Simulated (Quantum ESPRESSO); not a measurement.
# MnNi3 (Pm-3m) in Quantum ESPRESSO: notebook, part 3 of 3

Quantum ESPRESSO 7.5. The steps go on from the part before.

### Step 6. Projected density of states, PBEsol, collinear spin, random start

The input, pw.in:

```
&CONTROL
  calculation = 'scf'
  prefix = 'pwscf'
  outdir = './tmp'
  pseudo_dir = './pseudo'
  tprnfor = .true.
  tstress = .true.
  disk_io = 'low'
/
&SYSTEM
  ibrav = 0
  nat = 4
  ntyp = 4
  ecutwfc = 45
  ecutrho = 360
  nbnd = 49
  occupations = 'smearing'
  smearing = 'fd'
  degauss = 0.00367493
  nspin = 2
  starting_magnetization(1) = -0.0211
  starting_magnetization(2) = 0.0628
  starting_magnetization(3) = -0.0572
  starting_magnetization(4) = 0.17
/
&ELECTRONS
  conv_thr = 8d-10
  electron_maxstep = 120
  mixing_beta = 0.3
/
ATOMIC_SPECIES
Ni1   58.6934 ni_pbesol_v1.4.uspp.F.UPF
Ni2   58.6934 ni_pbesol_v1.4.uspp.F.UPF
Ni3   58.6934 ni_pbesol_v1.4.uspp.F.UPF
Mn    54.9380 mn_pbesol_v1.5.uspp.F.UPF
CELL_PARAMETERS angstrom
   3.5930000000    0.0000000000    0.0000000000
   0.0000000000    3.5930000000    0.0000000000
   0.0000000000    0.0000000000    3.5930000000
ATOMIC_POSITIONS angstrom
Ni1    1.7965000000    1.7965000000    0.0000000000
Ni2    1.7965000000    0.0000000000    1.7965000000
Ni3    0.0000000000    1.7965000000    1.7965000000
Mn     0.0000000000    0.0000000000    0.0000000000
K_POINTS automatic
3 3 3 0 0 0
```

The input, nscf.in:

```
&CONTROL
  calculation = 'nscf'
  prefix = 'pwscf'
  outdir = './tmp'
  pseudo_dir = './pseudo'
  disk_io = 'low'
/
&SYSTEM
  ibrav = 0
  nat = 4
  ntyp = 4
  ecutwfc = 45
  ecutrho = 360
  nbnd = 49
  occupations = 'tetrahedra_opt'
  nspin = 2
  starting_magnetization(1) = -0.0211
  starting_magnetization(2) = 0.0628
  starting_magnetization(3) = -0.0572
  starting_magnetization(4) = 0.17
/
&ELECTRONS
  conv_thr = 1d-08
  electron_maxstep = 120
  mixing_beta = 0.3
  startingwfc = 'random'
/
ATOMIC_SPECIES
Ni1   58.6934 ni_pbesol_v1.4.uspp.F.UPF
Ni2   58.6934 ni_pbesol_v1.4.uspp.F.UPF
Ni3   58.6934 ni_pbesol_v1.4.uspp.F.UPF
Mn    54.9380 mn_pbesol_v1.5.uspp.F.UPF
CELL_PARAMETERS angstrom
   3.5930000000    0.0000000000    0.0000000000
   0.0000000000    3.5930000000    0.0000000000
   0.0000000000    0.0000000000    3.5930000000
ATOMIC_POSITIONS angstrom
Ni1    1.7965000000    1.7965000000    0.0000000000
Ni2    1.7965000000    0.0000000000    1.7965000000
Ni3    0.0000000000    1.7965000000    1.7965000000
Mn     0.0000000000    0.0000000000    0.0000000000
K_POINTS automatic
5 5 5 0 0 0
```

The input, projwfc.in:

```
&PROJWFC
  prefix = 'pwscf'
  outdir = './tmp'
  filpdos = 'p'
  Emin = 2
  Emax = 27
  DeltaE = 0.05
/
```

Potentials or basis: GBRV 1.5 PBEsol.

Started as:

```console
$ OMP_NUM_THREADS=1 mpirun -n 2 pw.x -nk 2 -in pw.in > pw.out
$ OMP_NUM_THREADS=1 mpirun -n 2 pw.x -nk 2 -in nscf.in > nscf.out
$ OMP_NUM_THREADS=1 mpirun -n 1 projwfc.x -in projwfc.in > projwfc.out
```

pw.out:

```text
This program is part of the open-source Quantum ESPRESSO suite
     for quantum simulation of materials; please cite
[... 6 lines left out ...]
     using ibrav=0 with symmetry is DISCOURAGED, use correct ibrav instead

     K-points division:     npool     =       2
     Subspace diagonalization in iterative solution of the eigenvalue problem:
     a serial algorithm will be used

     G-vector sticks info
     --------------------
     sticks:   dense  smooth     PW     G-vecs:    dense   smooth      PW
     Sum        1313     665    193                36137    12893    2007

     Using Slab Decomposition

     bravais-lattice index     =            0
     lattice parameter (alat)  =       6.7898  a.u.
[... 581 lines left out ...]
   -46.1340 -46.0983 -46.0599 -46.0194 -45.9854 -28.9147 -28.9139 -28.9085
    10.8578  13.2725  13.4227  14.0997  14.1983  14.2902  14.5152  14.8010
    14.8949  15.2806  15.3814  15.7410  15.9565  15.9894  16.2195  16.5772
    16.6882  18.0713  18.1138  18.1567  18.3327  19.0131  20.1744  22.3787
    24.7794  27.4292  29.0362  29.0534  29.4701  30.4916  33.0065  33.1008
    33.5695

     the Fermi energy is    16.7321 ev

!    total energy              =   -1240.37256304 Ry
     estimated scf accuracy    <          3.4E-10 Ry
     smearing contrib. (-TS)   =      -0.00226293 Ry
     internal energy E=F+TS    =   -1240.37030011 Ry

     The total energy is F=E-TS. E is the sum of the following terms:
     one-electron contribution =    -686.41147597 Ry
     hartree contribution      =     383.84847195 Ry
     xc contribution           =    -131.83905954 Ry
     ewald contribution        =    -805.96823655 Ry

     total magnetization       =     4.75 Bohr mag/cell
     absolute magnetization    =     5.22 Bohr mag/cell

     convergence has been achieved in  28 iterations

     Forces acting on atoms (cartesian axes, Ry/au):

     atom    1 type  1   force =     0.00000000    0.00000000    0.00000000
     atom    2 type  2   force =     0.00000000    0.00000000    0.00000000
     atom    3 type  3   force =     0.00000000    0.00000000    0.00000000
     atom    4 type  4   force =     0.00000000    0.00000000    0.00000000

     Total force =     0.000000     Total SCF correction =     0.000000

     Computing stress (Cartesian axis) and pressure

          total   stress  (Ry/bohr**3)                   (kbar)     P=     -145.23
  -0.00098724   0.00000000   0.00000000         -145.23        0.00        0.00
   0.00000000  -0.00098727   0.00000000            0.00     -145.23        0.00
   0.00000000   0.00000000  -0.00098723            0.00        0.00     -145.23

=------------------------------------------------------------------------------=
   JOB DONE.
=------------------------------------------------------------------------------=
```

nscf.out:

```text
This program is part of the open-source Quantum ESPRESSO suite
     for quantum simulation of materials; please cite
         "P. Giannozzi et al., J. Phys.:Condens. Matter 21 395502 (2009);
         "P. Giannozzi et al., J. Phys.:Condens. Matter 29 465901 (2017);
         "P. Giannozzi et al., J. Chem. Phys. 152 154105 (2020);
     in publications or presentations arising from this work. More details at

[... 714 lines left out ...]
    23.9902  25.6390  25.8539  27.9804  31.6891  33.2520  33.9243  35.6177
    35.8518

     the Fermi energy is    16.7804 ev
     (compare with:    16.7321 eV, computed in scf)

=------------------------------------------------------------------------------=
   JOB DONE.
=------------------------------------------------------------------------------=
```

Hardware: 2 MPI ranks of Arm Neoverse V2, shared host.

What came out:

| Item | Value |
| --- | --- |
| Free energy | -16876.1285 eV |
| Pressure | -14.5 GPa |
| Band gap on the k mesh | none (metal or under the smearing width) |
| Net moment | 4.75 μB per cell |
| Absolute moment | 5.22 μB per cell |
| Site moments | Ni +0.58; Mn +3.07 μB |
| Valence electrons inside the program's atomic spheres | Ni 16.80; Mn 13.34 |
| Loewdin charges | Ni +0.09, +0.10; Mn -0.16 e |

States per cell in windows of 1 eV (zero at the Fermi level; states under -8 eV left out):
```
from (eV)    up  down  Mn#4 d wfc4  Ni2#2 d wfc3  Ni1#1 d wfc3  Ni3#3 d wfc3  Ni2#2 p wfc5  Ni1#1 p wfc5
     -8.0  0.14  0.13         0.00          0.00          0.00          0.00          0.02          0.02
     -7.0  0.31  0.28         0.01          0.01          0.01          0.01          0.05          0.05
     -6.0  0.38  0.33         0.03          0.02          0.02          0.02          0.06          0.06
     -5.0  1.54  0.58         0.40          0.22          0.22          0.22          0.13          0.13
     -4.0  3.44  1.93         0.96          1.06          1.06          1.06          0.20          0.20
     -3.0  5.09  3.39         1.18          2.09          2.09          2.09          0.23          0.23
     -2.0  4.81  4.73         1.19          2.56          2.53          2.51          0.17          0.18
     -1.0  5.57  4.00         1.78          2.45          2.46          2.47          0.09          0.10
      0.0  0.66  1.13         0.19          0.44          0.44          0.45          0.06          0.06
      1.0  0.56  3.93         2.27          0.53          0.53          0.53          0.13          0.14
      2.0  0.50  1.16         0.87          0.10          0.10          0.10          0.11          0.11
      3.0  0.59  0.62         0.35          0.07          0.08          0.08          0.16          0.15
      4.0  0.35  0.78         0.26          0.06          0.06          0.07          0.17          0.16
      5.0  0.26  0.36         0.09          0.03          0.03          0.03          0.10          0.10
      6.0  0.51  0.29         0.07          0.03          0.03          0.03          0.10          0.10
      7.0  0.57  0.58         0.10          0.04          0.04          0.04          0.15          0.15
```

Caveat: the k mesh is coarse (spacing up to 0.58 Å⁻¹), so the values aren't converged.

### Step 7. Summary

```tsv
spin	mixing beta	gap on the mesh (eV)	pressure (GPa)	moment (μB)
off	0.5	none	-21.6	-
collinear, ferromagnetic start	0.3	none	-14.5	4.75
collinear, antiferromagnetic start	0.3	none	-14.5	4.75
collinear, ferrimagnetic start	0.3	none	-14.6	4.75
collinear, random start	0.3	none	-14.5	4.75
```

Alike in all rows: task projected density of states; level PBEsol; potentials or basis GBRV 1.5 PBEsol; cell as given; k mesh 3 × 3 × 3; cutoff (eV) 612; smearing fermi-dirac 0.05 eV; the mesh is coarse, so values aren't converged.

Caveats: all runs use coarse meshes.

Total energies depend on the potentials used, so only differences within one code and one set of settings carry meaning.
